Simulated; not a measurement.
# HfPbO3 under changes of volume

One of the cells (14.351 Å³/atom); the others are scaled copies at fixed shape and fractional positions:

```
Pb Hf O
1.0
     4.15548    0.00000    0.00000
     0.00000    4.15548    0.00000
     0.00000    0.00000    4.15548
Pb Hf O
1 1 3
Direct
  0.00000 0.00000 0.00000
  0.50000 0.50000 0.50000
  0.50000 0.50000 0.00000
  0.50000 0.00000 0.50000
  0.00000 0.50000 0.50000
```

The cell comes from a database or a generator and needn't be the stable form of this composition.

| Item | Value |
| --- | --- |
| Program | unnamed code |
| Functional | LDA |
| Potentials or basis | all-electron LAPW, scalar-relativistic |
| Cutoff | 397 eV (chosen from the basis error) |
| Basis error allowed | 0.002 eV/atom |
| k mesh | 7 × 7 × 7 |
| Occupations | fermi-dirac, width 0.05 eV |
| Spin | no spin polarisation |

```tsv
volume (Å³/atom)	energy over the lowest point (meV/atom)	pressure (GPa)	gap on the mesh (eV)
13.490	0.00	2.0	2.79
13.777	0.14	-2.0	2.74
14.064	7.01	-5.6	2.66
14.351	19.91	-8.7	2.59
14.638	?	?	?
14.925	61.24	-14.1	2.45
15.212	88.57	-16.4	2.39
```

Problem. What does the run at 14.638 Å³/atom give?

Solution. Energy over the lowest point 38.17 meV/atom; pressure -11.6 GPa; gap on the mesh 2.52 eV.

Worked out: A Birch-Murnaghan fit of order 3 (a polynomial in V^(-2/3)) to the other rows has its minimum at 13.63 Å³/atom with B0 = V·E''(V) = 190 GPa and B' = 4.4. It gives 38.18 meV/atom at 14.638 Å³/atom, against the run's 38.17, and -dE/dV = -11.6 GPa, against -11.6. A parabola through the other rows of the gap, of slope -3.51 eV per unit of ln V there, gives 2.52 eV, against the run's 2.52.

Energies are extrapolated to zero smearing.

Caveats: spin-orbit coupling is left out, which as a rule narrows the gap of such compounds by several tenths of an eV; an odd mesh through Γ misses points on the zone boundary, where band edges often lie.

Time and hardware: 7 timed runs behind this (LDA single point; inputs of 5 atoms) took 40 to 43 s of wall time each (median 42 s), on 4 threads of Intel Xeon at 2.5 GHz (Skylake/Cascade Lake). Launch command: `dft run input.yaml --threads 4 --pin off --max-ram 12288MiB --backend cpu --events-out ev --progress --plain --runs-dir out`. The hosts were shared with other jobs. The program was a development build.
